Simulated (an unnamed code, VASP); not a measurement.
# ZnO (P6_3mc) in two plane-wave programs

Wanted: the spread between two codes on one cell, functional and k mesh. The cell is taken from a series of runs on this material, whose earlier steps may have relaxed, scaled, displaced or heated it; both programs get it as it stands.

Program: the unnamed code. Level of theory: plane waves, with VASP 6.6.1 beside it; r2SCAN. Results are calculated unless marked as measured.

### Step 1. Set-up

Symmetry: P6_3mc, No. 186, hexagonal system. Conventional cell: a = 3.235 Å, b = 3.235 Å, c = 5.211 Å, α = 90.00°, β = 90.00°, γ = 120.00°. Nearest to Zn lie 4 O at 1.97 to 1.98 Å. Nearest to O lie 4 Zn at 1.97 to 1.98 Å. Farther neighbours and most contacts between anions are not listed.

### Step 2. VASP: single point, r2SCAN

With cell and atoms fixed, the geometry can't cause a difference; cores, projectors, grids and the points listed under the comparison can.

Lines of VASP's logs that name or quote its potential files are left out.

Input file INCAR:

```
SYSTEM = ZnO
PREC = Accurate
ENCUT = 580
EDIFF = 1E-06
NELM = 120
ISMEAR = 0
SIGMA = 0.01
LREAL = .FALSE.
ALGO = Normal
METAGGA = R2SCAN
LASPH = .TRUE.
NBANDS = 24
LORBIT = 11
LWAVE = .FALSE.
LCHARG = .FALSE.
ISIF = 2
ISYM = 2
GGA_COMPAT = .FALSE.
EFERMI = MIDGAP
LMIXTAU = .TRUE.
```

Input file POSCAR:

```
ZnO
1.0
    3.2352862633      0.0000000000      0.0000000000
   -1.6176431300      2.8018400900      0.0000000000
    0.0000000000      0.0000000000      5.2110288950
Zn O
2 2
Direct
    0.3333333334      0.6666666668      0.4996673420
    0.6666666668      0.3333333334      0.9996673420
    0.6666666668      0.3333333334      0.3793426580
    0.3333333334      0.6666666668      0.8793426580
```

Input file KPOINTS:

```
Points of the shifted mesh
144
Reciprocal
 0.0833333333  0.0833333333  0.1250000000 1
 0.0833333333  0.0833333333  0.3750000000 1
 0.0833333333  0.0833333333  0.6250000000 1
 0.0833333333  0.0833333333  0.8750000000 1
 0.0833333333  0.2500000000  0.1250000000 1
 0.0833333333  0.2500000000  0.3750000000 1
 0.0833333333  0.2500000000  0.6250000000 1
 0.0833333333  0.2500000000  0.8750000000 1
 0.0833333333  0.4166666667  0.1250000000 1
 0.0833333333  0.4166666667  0.3750000000 1
 0.0833333333  0.4166666667  0.6250000000 1
 0.0833333333  0.4166666667  0.8750000000 1
 0.0833333333  0.5833333333  0.1250000000 1
 0.0833333333  0.5833333333  0.3750000000 1
 0.0833333333  0.5833333333  0.6250000000 1
 0.0833333333  0.5833333333  0.8750000000 1
 0.0833333333  0.7500000000  0.1250000000 1
 0.0833333333  0.7500000000  0.3750000000 1
 0.0833333333  0.7500000000  0.6250000000 1
 0.0833333333  0.7500000000  0.8750000000 1
 0.0833333333  0.9166666667  0.1250000000 1
 0.0833333333  0.9166666667  0.3750000000 1
 0.0833333333  0.9166666667  0.6250000000 1
 0.0833333333  0.9166666667  0.8750000000 1
 0.2500000000  0.0833333333  0.1250000000 1
 0.2500000000  0.0833333333  0.3750000000 1
 0.2500000000  0.0833333333  0.6250000000 1
 0.2500000000  0.0833333333  0.8750000000 1
 0.2500000000  0.2500000000  0.1250000000 1
 0.2500000000  0.2500000000  0.3750000000 1
 0.2500000000  0.2500000000  0.6250000000 1
 0.2500000000  0.2500000000  0.8750000000 1
 0.2500000000  0.4166666667  0.1250000000 1
 0.2500000000  0.4166666667  0.3750000000 1
 0.2500000000  0.4166666667  0.6250000000 1
 0.2500000000  0.4166666667  0.8750000000 1
 0.2500000000  0.5833333333  0.1250000000 1
 0.2500000000  0.5833333333  0.3750000000 1
 0.2500000000  0.5833333333  0.6250000000 1
 0.2500000000  0.5833333333  0.8750000000 1
 0.2500000000  0.7500000000  0.1250000000 1
 0.2500000000  0.7500000000  0.3750000000 1
 0.2500000000  0.7500000000  0.6250000000 1
 0.2500000000  0.7500000000  0.8750000000 1
 0.2500000000  0.9166666667  0.1250000000 1
 0.2500000000  0.9166666667  0.3750000000 1
 0.2500000000  0.9166666667  0.6250000000 1
 0.2500000000  0.9166666667  0.8750000000 1
 0.4166666667  0.0833333333  0.1250000000 1
 0.4166666667  0.0833333333  0.3750000000 1
 0.4166666667  0.0833333333  0.6250000000 1
 0.4166666667  0.0833333333  0.8750000000 1
 0.4166666667  0.2500000000  0.1250000000 1
 0.4166666667  0.2500000000  0.3750000000 1
 0.4166666667  0.2500000000  0.6250000000 1
 0.4166666667  0.2500000000  0.8750000000 1
 0.4166666667  0.4166666667  0.1250000000 1
 0.4166666667  0.4166666667  0.3750000000 1
 0.4166666667  0.4166666667  0.6250000000 1
 0.4166666667  0.4166666667  0.8750000000 1
 0.4166666667  0.5833333333  0.1250000000 1
 0.4166666667  0.5833333333  0.3750000000 1
 0.4166666667  0.5833333333  0.6250000000 1
 0.4166666667  0.5833333333  0.8750000000 1
 0.4166666667  0.7500000000  0.1250000000 1
 0.4166666667  0.7500000000  0.3750000000 1
 0.4166666667  0.7500000000  0.6250000000 1
 0.4166666667  0.7500000000  0.8750000000 1
 0.4166666667  0.9166666667  0.1250000000 1
 0.4166666667  0.9166666667  0.3750000000 1
 0.4166666667  0.9166666667  0.6250000000 1
 0.4166666667  0.9166666667  0.8750000000 1
 0.5833333333  0.0833333333  0.1250000000 1
 0.5833333333  0.0833333333  0.3750000000 1
 0.5833333333  0.0833333333  0.6250000000 1
 0.5833333333  0.0833333333  0.8750000000 1
 0.5833333333  0.2500000000  0.1250000000 1
 0.5833333333  0.2500000000  0.3750000000 1
 0.5833333333  0.2500000000  0.6250000000 1
 0.5833333333  0.2500000000  0.8750000000 1
 0.5833333333  0.4166666667  0.1250000000 1
 0.5833333333  0.4166666667  0.3750000000 1
 0.5833333333  0.4166666667  0.6250000000 1
 0.5833333333  0.4166666667  0.8750000000 1
 0.5833333333  0.5833333333  0.1250000000 1
 0.5833333333  0.5833333333  0.3750000000 1
 0.5833333333  0.5833333333  0.6250000000 1
 0.5833333333  0.5833333333  0.8750000000 1
 0.5833333333  0.7500000000  0.1250000000 1
 0.5833333333  0.7500000000  0.3750000000 1
 0.5833333333  0.7500000000  0.6250000000 1
 0.5833333333  0.7500000000  0.8750000000 1
 0.5833333333  0.9166666667  0.1250000000 1
 0.5833333333  0.9166666667  0.3750000000 1
 0.5833333333  0.9166666667  0.6250000000 1
 0.5833333333  0.9166666667  0.8750000000 1
 0.7500000000  0.0833333333  0.1250000000 1
 0.7500000000  0.0833333333  0.3750000000 1
 0.7500000000  0.0833333333  0.6250000000 1
 0.7500000000  0.0833333333  0.8750000000 1
 0.7500000000  0.2500000000  0.1250000000 1
 0.7500000000  0.2500000000  0.3750000000 1
 0.7500000000  0.2500000000  0.6250000000 1
 0.7500000000  0.2500000000  0.8750000000 1
 0.7500000000  0.4166666667  0.1250000000 1
 0.7500000000  0.4166666667  0.3750000000 1
 0.7500000000  0.4166666667  0.6250000000 1
 0.7500000000  0.4166666667  0.8750000000 1
 0.7500000000  0.5833333333  0.1250000000 1
 0.7500000000  0.5833333333  0.3750000000 1
 0.7500000000  0.5833333333  0.6250000000 1
 0.7500000000  0.5833333333  0.8750000000 1
 0.7500000000  0.7500000000  0.1250000000 1
 0.7500000000  0.7500000000  0.3750000000 1
 0.7500000000  0.7500000000  0.6250000000 1
 0.7500000000  0.7500000000  0.8750000000 1
 0.7500000000  0.9166666667  0.1250000000 1
 0.7500000000  0.9166666667  0.3750000000 1
 0.7500000000  0.9166666667  0.6250000000 1
 0.7500000000  0.9166666667  0.8750000000 1
 0.9166666667  0.0833333333  0.1250000000 1
 0.9166666667  0.0833333333  0.3750000000 1
 0.9166666667  0.0833333333  0.6250000000 1
 0.9166666667  0.0833333333  0.8750000000 1
 0.9166666667  0.2500000000  0.1250000000 1
 0.9166666667  0.2500000000  0.3750000000 1
 0.9166666667  0.2500000000  0.6250000000 1
 0.9166666667  0.2500000000  0.8750000000 1
 0.9166666667  0.4166666667  0.1250000000 1
 0.9166666667  0.4166666667  0.3750000000 1
 0.9166666667  0.4166666667  0.6250000000 1
 0.9166666667  0.4166666667  0.8750000000 1
 0.9166666667  0.5833333333  0.1250000000 1
 0.9166666667  0.5833333333  0.3750000000 1
 0.9166666667  0.5833333333  0.6250000000 1
 0.9166666667  0.5833333333  0.8750000000 1
 0.9166666667  0.7500000000  0.1250000000 1
 0.9166666667  0.7500000000  0.3750000000 1
 0.9166666667  0.7500000000  0.6250000000 1
 0.9166666667  0.7500000000  0.8750000000 1
 0.9166666667  0.9166666667  0.1250000000 1
 0.9166666667  0.9166666667  0.3750000000 1
 0.9166666667  0.9166666667  0.6250000000 1
 0.9166666667  0.9166666667  0.8750000000 1
```

Potentials, in the order of the species: Zn and O (PBE family, release 64).

The run is started by

```console
$ mpirun -np 1 vasp_std
```

Numbers of over 12 decimals in the logs are rounded to 6 here.

The program printed:

```text
[banner, memory and clock lines left out]
running    1 mpi-ranks, on    1 nodes
 distrk:  each k-point on    1 cores,    1 groups
 distr:  one band on    1 cores,    1 groups

 POSCAR found type information on POSCAR ZnO
 POSCAR found :  2 types and       4 ions
|                                                                             |
|               ----> ADVICE to this user running VASP <----                  |
|                                                                             |
|     You enforced a specific xc type in the INCAR file but a different       |
|     [... a line on the potential file left out ...]
|     I HOPE YOU KNOW WHAT YOU ARE DOING!                                     |
|                                                                             |

 LDA part: xc-table for (None), standard interpolation
 POSCAR, INCAR and KPOINTS ok, starting setup
 FFT: planning ... GRIDC
 FFT: planning ... GRID_SOFT
 FFT: planning ... GRID
 WAVECAR not read
 entering main loop
       N       E                     dE             d eps       ncg     rms          rms(c)
DAV:   1     0.278259384608E+03    0.27826E+03   -0.20390E+04  6960   0.242E+03
DAV:   2    -0.164823492846E+02   -0.29474E+03   -0.27973E+03  7424   0.454E+02
DAV:   3    -0.461280757329E+02   -0.29646E+02   -0.29419E+02  8216   0.149E+02
DAV:   4    -0.465898507434E+02   -0.46178E+00   -0.46160E+00  7680   0.197E+01
DAV:   5    -0.465924868615E+02   -0.26361E-02   -0.26361E-02  8152   0.142E+00    0.145E+01
DAV:   6    -0.378315691429E+02    0.87609E+01   -0.56569E+00  9976   0.675E+01    0.101E+01
DAV:   7    -0.357523949021E+02    0.20792E+01   -0.34575E+00  6912   0.163E+01    0.517E+00
DAV:   8    -0.390754901276E+02   -0.33231E+01   -0.83350E-01  8184   0.224E+01    0.127E+00
DAV:   9    -0.356855643452E+02    0.33899E+01   -0.81802E-01  7640   0.191E+01    0.120E+00
DAV:  10    -0.362885248309E+02   -0.60296E+00   -0.32812E-01  6912   0.589E+00    0.257E-01
DAV:  11    -0.362895486662E+02   -0.10238E-02   -0.12539E-02  8888   0.109E+00    0.449E-01
DAV:  12    -0.362998893990E+02   -0.10341E-01   -0.74557E-04  8104   0.885E-01    0.288E-01
DAV:  13    -0.363022591034E+02   -0.23697E-02   -0.48771E-04  8208   0.723E-01    0.447E-01
DAV:  14    -0.363115427510E+02   -0.92836E-02   -0.31128E-03  8304   0.172E+00    0.106E+00
[...]
DAV:  20    -0.363199703953E+02    0.11977E-03   -0.43139E-05  7944   0.611E-02    0.151E-01
DAV:  21    -0.363202590659E+02   -0.28867E-03   -0.84801E-05  8112   0.216E-01    0.385E-02
DAV:  22    -0.363204044695E+02   -0.14540E-03   -0.86124E-05  8136   0.213E-01    0.210E-02
DAV:  23    -0.363204179661E+02   -0.13497E-04   -0.33170E-05  7344   0.515E-02    0.159E-02
DAV:  24    -0.363204290987E+02   -0.11133E-04   -0.27291E-06  6480   0.482E-02    0.365E-03
DAV:  25    -0.363204277852E+02    0.13135E-05   -0.99159E-07  4824   0.110E-02    0.534E-03
DAV:  26    -0.363204289816E+02   -0.11964E-05   -0.39211E-07  4672   0.110E-02    0.218E-03
DAV:  27    -0.363204285887E+02    0.39293E-06   -0.64699E-08  3568   0.630E-03
   1 F= -.36320429E+02 E0= -.36320429E+02  d E =0.000000E+00
```

OUTCAR, selected parts (step 2):

```text
ion  position               nearest neighbor table
   1  0.333  0.667  0.500-   3 1.97   3 1.97   3 1.97   4 1.98
   2  0.667  0.333  1.000-   4 1.97   4 1.97   4 1.97   3 1.98
   3  0.667  0.333  0.379-   1 1.97   1 1.97   1 1.97   2 1.98
   4  0.333  0.667  0.879-   2 1.97   2 1.97   2 1.97   1 1.98

  LATTYP: Found a hexagonal cell.
 ALAT       =     3.2352862633
 C/A-ratio  =     1.6106855687

 Subroutine GETGRP returns: Found 12 space group operations
 (whereof  6 operations were pure point group operations)

The static configuration has the point symmetry C_3v.
 The point group associated with its full space group is C_6v.

   k-points           NKPTS =    144   k-points in BZ     NKDIM =    144   number of bands    NBANDS=     24

   dimension x,y,z NGX =    28 NGY =   28 NGZ =   42
   dimension x,y,z NGXF=    56 NGYF=   56 NGZF=   84

   ENCUT  =  580.0 eV  42.63 Ry    6.53 a.u.   6.35  6.35 10.23*2*pi/ulx,y,z

   NELECT =      36.0000    total number of electrons

 k-points in reciprocal lattice and weights: Points of the shifted mesh
   0.08333333  0.08333333  0.12500000       0.007
   0.08333333  0.08333333  0.37500000       0.007
   0.08333333  0.08333333  0.62500000       0.007
   0.08333333  0.08333333  0.87500000       0.007
   0.08333333  0.25000000  0.12500000       0.007
   0.08333333  0.25000000  0.37500000       0.007
   0.08333333  0.25000000  0.62500000       0.007
   0.08333333  0.25000000  0.87500000       0.007
   0.08333333  0.41666667  0.12500000       0.007
[...]
0.91666667  0.91666667  0.62500000       0.007
   0.91666667  0.91666667  0.87500000       0.007

 average (electrostatic) potential at core
       1 -41.2721       2 -41.2721       3 -76.8400       4 -76.8400

 E-fermi :   1.8813

 k-point     1 :       0.0833    0.0833    0.1250
  band No.  band energies     occupation
    ...
     14      -0.5121      2.00000
     15      -0.2961      2.00000
     16       0.0023      2.00000
     17       0.6404      2.00000
     18       0.7128      2.00000
     19       3.5266      0.00000
     20       7.4144      0.00000
     21       9.8743      0.00000
     22      12.9024      0.00000
     23      14.4096      0.00000
    ...

 k-point     2 :       0.0833    0.0833    0.3750
  band No.  band energies     occupation
    ...
     14      -0.8656      2.00000
     15      -0.2121      2.00000
     16       0.0971      2.00000
     17       0.2867      2.00000
     18       0.4620      2.00000
     19       4.6939      0.00000
     20       6.2154      0.00000
     21      10.8722      0.00000
     22      12.5123      0.00000
     23      13.6522      0.00000
    ...

 k-point     3 :       0.0833    0.0833    0.6250
  band No.  band energies     occupation
    ...
     14      -0.8656      2.00000
     15      -0.2121      2.00000
     16       0.0971      2.00000
     17       0.2867      2.00000
     18       0.4620      2.00000
     19       4.6939      0.00000
     20       6.2154      0.00000
     21      10.8722      0.00000
     22      12.5123      0.00000
     23      13.6522      0.00000
    ...

  Total        0.2312006      0.2312006      0.2100508      0.0000000      0.0000000     -0.0000000
  in kB        7.8418773      7.8418773      7.1245165      0.0000000      0.0000000     -0.0000000
  external PRESSURE =       7.6027570 kB  Pullay stress =       0.0000000 kB

  energy-cutoff  :      580.00
  volume of cell :       47.24
      direct lattice vectors                 reciprocal lattice vectors
     3.235286263  0.000000000  0.000000000     0.309091659  0.178454153  0.000000000
    -1.617643130  2.801840090  0.000000000     0.000000000  0.356908306  0.000000000
     0.000000000  0.000000000  5.211028895     0.000000000  0.000000000  0.191900682

 POSITION                                       TOTAL-FORCE (eV/Angst)
 -----------------------------------------------------------------------------------
      0.00000      1.86789      2.60378        -0.000000      0.000000      0.009253
      1.61764      0.93395      5.20930         0.000000     -0.000000      0.009253
      1.61764      0.93395      1.97677         0.000000      0.000000     -0.009253
      0.00000      1.86789      4.58228        -0.000000     -0.000000     -0.009253
 -----------------------------------------------------------------------------------
    total drift:                                0.000000     -0.000000      0.055403

  FREE ENERGIE OF THE ION-ELECTRON SYSTEM (eV)
  ---------------------------------------------------
  free  energy   TOTEN  =       -36.3204285887 eV

  energy  without entropy=      -36.3204285887  energy(sigma->0) =      -36.32042859

 total charge
# of ion       s       p       d       tot
------------------------------------------
    1        0.438   0.487   9.924  10.849
    2        0.438   0.487   9.924  10.849
    3        1.550   3.491   0.000   5.041
    4        1.550   3.491   0.000   5.041
--------------------------------------------------
tot          3.976   7.956  19.848  31.780

[... 3 further parts left out ...]
```

The run ends at a pressure of 0.76 GPa, with forces up to 0.0093 eV/Å.

[end of part 1 of 2]

[Lines on the potential files, build, host, timing and source positions are cut from VASP's logs without a mark.]

[Logs are printed without paths, hosts, clocks, repeated set-up lines and the standing remarks that a program may print on its own settings, such as how far it seeks lower states.]

[Hosts, paths, dates, database ids (printed as entryN), source tags and the programs' standing remarks are cut or masked in the printed files.]

[VASP runs that did not converge can be left out without a line of their own.]
